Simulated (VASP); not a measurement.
# Li2Se (Fm-3m) in VASP: settings compared, part 2 of 2

VASP 6.6.1. The steps go on from the part before.

### Step 4. Band structure, revPBE

INCAR reads:

```
  PREC = Accurate
  ENCUT = 520
  EDIFF = 1E-7
  ISMEAR = -1
  SIGMA = 0.05
  LREAL = F
  LASPH = T
  NELM = 60
  ALGO = Normal
  ISIF = 2
  LWAVE = F
  LCHARG = F
  GGA = RE
  NBANDS = 13
```

KPOINTS reads:

```
Automatic mesh
0
Gamma
  8 8 8
```

POSCAR reads:

```
Li2Se
1.0
    0.0000000000      3.0025000000      3.0025000000
    3.0025000000      0.0000000000      3.0025000000
    3.0025000000      3.0025000000      0.0000000000
Se Li
1 2
Direct
    0.0000000000      0.0000000000      0.0000000000
    0.7500000000      0.7500000000      0.7500000000
    0.2500000000      0.2500000000      0.2500000000
```

KPOINTS_OPT reads:

```
path GXWKGLUWLK,UX
10
line-mode
reciprocal
 0.0000000000  0.0000000000  0.0000000000  G
 0.5000000000  0.0000000000  0.5000000000  X

 0.5000000000  0.0000000000  0.5000000000  X
 0.5000000000  0.2500000000  0.7500000000  W

 0.5000000000  0.2500000000  0.7500000000  W
 0.3750000000  0.3750000000  0.7500000000  K

 0.3750000000  0.3750000000  0.7500000000  K
 0.0000000000  0.0000000000  0.0000000000  G

 0.0000000000  0.0000000000  0.0000000000  G
 0.5000000000  0.5000000000  0.5000000000  L

 0.5000000000  0.5000000000  0.5000000000  L
 0.6250000000  0.2500000000  0.6250000000  U

 0.6250000000  0.2500000000  0.6250000000  U
 0.5000000000  0.2500000000  0.7500000000  W

 0.5000000000  0.2500000000  0.7500000000  W
 0.5000000000  0.5000000000  0.5000000000  L

 0.5000000000  0.5000000000  0.5000000000  L
 0.3750000000  0.3750000000  0.7500000000  K

 0.6250000000  0.2500000000  0.6250000000  U
 0.5000000000  0.0000000000  0.5000000000  X
```

Potentials or basis: VASP PAW PBE potentials, release 64 (Se, Li_sv).

Run with:

```sh
> cat potpaw_PBE.64/Se/POTCAR potpaw_PBE.64/Li_sv/POTCAR > POTCAR
> mpirun -np 1 vasp_std > vasp.out
```

OUTCAR:

```text
PREC = Accurate
   ENCUT = 520
   EDIFF = 1E-7
   ISMEAR = -1
   LREAL = F
   LASPH = T
   NELM = 60
   ISIF = 2
   GGA = RE

 ion  position               nearest neighbor table
   1  0.000  0.000  0.000-   2 2.60   3 2.60   2 2.60   2 2.60   2 2.60   3 2.60   3 2.60   3 2.60

   2  0.750  0.750  0.750-   1 2.60   1 2.60   1 2.60   1 2.60
   3  0.250  0.250  0.250-   1 2.60   1 2.60   1 2.60   1 2.60

  LATTYP: Found a face centered cubic cell.
 ALAT       =     6.0050000000

  Lattice vectors:
[... 575 lines left out ...]

  FORCE on cell =-STRESS in cart. coord.  units (eV):
  Direction    XX          YY          ZZ          XY          YZ          ZX
  --------------------------------------------------------------------------------------
  -------------------------------------------------------------------------------------
  Total        0.4126379      0.4126379      0.4126379     -0.0000000     -0.0000000      0.0000000
  in kB       12.2123888     12.2123888     12.2123888     -0.0000000     -0.0000000      0.0000000
  external PRESSURE =      12.2123888 kB  Pullay stress =       0.0000000 kB

 VOLUME and BASIS-vectors are now :
 -----------------------------------------------------------------------------
  energy-cutoff  :      520.00
  volume of cell :       54.14
      direct lattice vectors                 reciprocal lattice vectors
     0.000000000  3.002500000  3.002500000    -0.166527893  0.166527893  0.166527893
     3.002500000  0.000000000  3.002500000     0.166527893 -0.166527893  0.166527893
     3.002500000  3.002500000  0.000000000     0.166527893  0.166527893 -0.166527893

 POSITION                                       TOTAL-FORCE (eV/Angst)
 -----------------------------------------------------------------------------------
      0.00000      0.00000      0.00000        -0.000000     -0.000000     -0.000000
      4.50375      4.50375      4.50375         0.000000      0.000000      0.000000
      1.50125      1.50125      1.50125        -0.000000     -0.000000      0.000000
 -----------------------------------------------------------------------------------
    total drift:                                0.000000     -0.000000      0.000000

  FREE ENERGIE OF THE ION-ELECTRON SYSTEM (eV)
  ---------------------------------------------------
  free  energy   TOTEN  =       -10.5997363949 eV

  energy  without entropy=      -10.5997363949  energy(sigma->0) =      -10.59973639
```

OSZICAR:

```text
N       E                     dE             d eps       ncg     rms          rms(c)
DAV:   1     0.434687385144E+02    0.43469E+02   -0.54556E+03   754   0.894E+02
DAV:   2    -0.303473533841E+01   -0.46503E+02   -0.44175E+02   889   0.181E+02
[... 41 lines left out ...]
DAV:   7    -0.574786949855E+04   -0.68350E-05     1190
DAV:   8    -0.574786949864E+04   -0.90034E-07      911
       N       E                     dE             ncg
DAV:   1     0.426996143274E+04   -0.70388E+04      338
DAV:   2     0.367636548616E+04   -0.59360E+03      388
DAV:   3     0.357719065372E+04   -0.99175E+02      676
DAV:   4     0.357576832222E+04   -0.14223E+01      455
DAV:   5     0.357574654942E+04   -0.21773E-01      511
DAV:   6     0.357574646619E+04   -0.83231E-04      463
DAV:   7     0.357574646489E+04   -0.12993E-05      576
DAV:   8     0.357574646488E+04   -0.38990E-08      480
```

stdout:

```text
POSCAR found type information on POSCAR SeLi
 POSCAR found :  2 types and       3 ions
 scaLAPACK will be used
 -----------------------------------------------------------------------------
|                                                                             |
|                                                                             |
|     You enforced a specific xc type in the INCAR file but a different       |
|     I HOPE YOU KNOW WHAT YOU ARE DOING!                                     |
|                                                                             |
 -----------------------------------------------------------------------------

 LDA part: xc-table for (Slater+PW92), standard interpolation
 POSCAR, INCAR and KPOINTS ok, starting setup
 FFT: planning ... GRIDC
 FFT: planning ... GRID_SOFT
 FFT: planning ... GRID
 WAVECAR not read
 entering main loop
 Start KPOINTS_OPT (optional k-point list driver)
k-point batch [1-29\100]
k-point batch [30-58\100]
k-point batch [59-87\100]
k-point batch [88-100\100]
```

Wall time 48 s (1 thread of Intel Xeon Platinum 8375C at 2.90GHz (Ice Lake), shared host); peak memory 0.18 GiB.

Results:

| Property | Result |
| --- | --- |
| Free energy | -10.5997 eV |
| Band gap on the k mesh | 3.08 eV, indirect (least direct gap 3.52 eV) |
| Band gap along the path | 3.08 eV, indirect (least direct gap 3.52 eV) |

Levels at the corners of the path, in eV from the valence-band top:
| point | band 2 | band 3 | band 4 | band 5 | band 6 | band 7 | band 8 | band 9 | band 10 | band 11 |
| --- | --- | --- | --- | --- | --- | --- | --- | --- | --- | --- |
| Γ | -44.87 | -11.36 | 0.00 | 0.00 | 0.00 | 3.52 | 5.72 | 5.72 | 5.72 | 10.58 |
| X | -44.87 | -10.88 | -2.25 | -1.42 | -1.42 | 3.08 | 6.25 | 10.44 | 10.44 | 11.52 |
| X | -44.87 | -10.88 | -2.25 | -1.42 | -1.42 | 3.08 | 6.25 | 10.44 | 10.44 | 11.52 |
| W | -44.88 | -10.88 | -1.88 | -1.88 | -1.72 | 5.23 | 6.50 | 8.11 | 8.11 | 11.20 |
| W | -44.88 | -10.88 | -1.88 | -1.88 | -1.72 | 5.23 | 6.50 | 8.11 | 8.11 | 11.20 |
| K | -44.87 | -10.89 | -2.06 | -2.04 | -1.15 | 4.20 | 7.32 | 8.57 | 9.01 | 9.84 |
| K | -44.87 | -10.89 | -2.06 | -2.04 | -1.15 | 4.20 | 7.32 | 8.57 | 9.01 | 9.84 |
| Γ | -44.87 | -11.36 | 0.00 | 0.00 | 0.00 | 3.52 | 5.72 | 5.72 | 5.72 | 10.58 |
| Γ | -44.87 | -11.36 | 0.00 | 0.00 | 0.00 | 3.52 | 5.72 | 5.72 | 5.72 | 10.58 |
| L | -44.88 | -10.99 | -2.87 | -0.52 | -0.52 | 5.22 | 6.05 | 6.05 | 8.06 | 11.63 |
| L | -44.88 | -10.99 | -2.87 | -0.52 | -0.52 | 5.22 | 6.05 | 6.05 | 8.06 | 11.63 |
| U | -44.87 | -10.89 | -2.06 | -2.04 | -1.15 | 4.20 | 7.32 | 8.57 | 9.01 | 9.84 |
| U | -44.87 | -10.89 | -2.06 | -2.04 | -1.15 | 4.20 | 7.32 | 8.57 | 9.01 | 9.84 |
| W | -44.88 | -10.88 | -1.88 | -1.88 | -1.72 | 5.23 | 6.50 | 8.11 | 8.11 | 11.20 |
| W | -44.88 | -10.88 | -1.88 | -1.88 | -1.72 | 5.23 | 6.50 | 8.11 | 8.11 | 11.20 |
| L | -44.88 | -10.99 | -2.87 | -0.52 | -0.52 | 5.22 | 6.05 | 6.05 | 8.06 | 11.63 |
| L | -44.88 | -10.99 | -2.87 | -0.52 | -0.52 | 5.22 | 6.05 | 6.05 | 8.06 | 11.63 |
| K | -44.87 | -10.89 | -2.06 | -2.04 | -1.15 | 4.20 | 7.32 | 8.57 | 9.01 | 9.84 |
| U | -44.87 | -10.89 | -2.06 | -2.04 | -1.15 | 4.20 | 7.32 | 8.57 | 9.01 | 9.84 |
| X | -44.87 | -10.88 | -2.25 | -1.42 | -1.42 | 3.08 | 6.25 | 10.44 | 10.44 | 11.52 |

Caveat: the cutoff is under 1.25 times the usual one of these potentials, so pressure, stress and relaxed cells hold a basis-set (Pulay) error; the PAW data sets were made with another functional, which shifts forces and pressure a little.

### Step 5. Overview

| level | spin | k mesh | gap on the mesh (eV) |
| --- | --- | --- | --- |
| PBEsol | SOC, no magnetisation | 6 × 6 × 6 | - |
| RPBE | off | 8 × 8 × 8 | 3.12 |
| revPBE | off | 8 × 8 × 8 | 3.08 |

Alike in all rows: task band structure; potentials or basis VASP PAW PBE potentials, release 64 (Se, Li_sv); cell as given; cutoff (eV) 520; smearing fermi-dirac 0.05 eV.

Caveats: the cutoff is under 1.25 times the usual one of these potentials, so pressure, stress and relaxed cells hold a basis-set (Pulay) error; the PAW data sets were made with another functional, which shifts forces and pressure a little.

Total energies depend on the potentials used, so only differences within one code and one set of settings carry meaning.
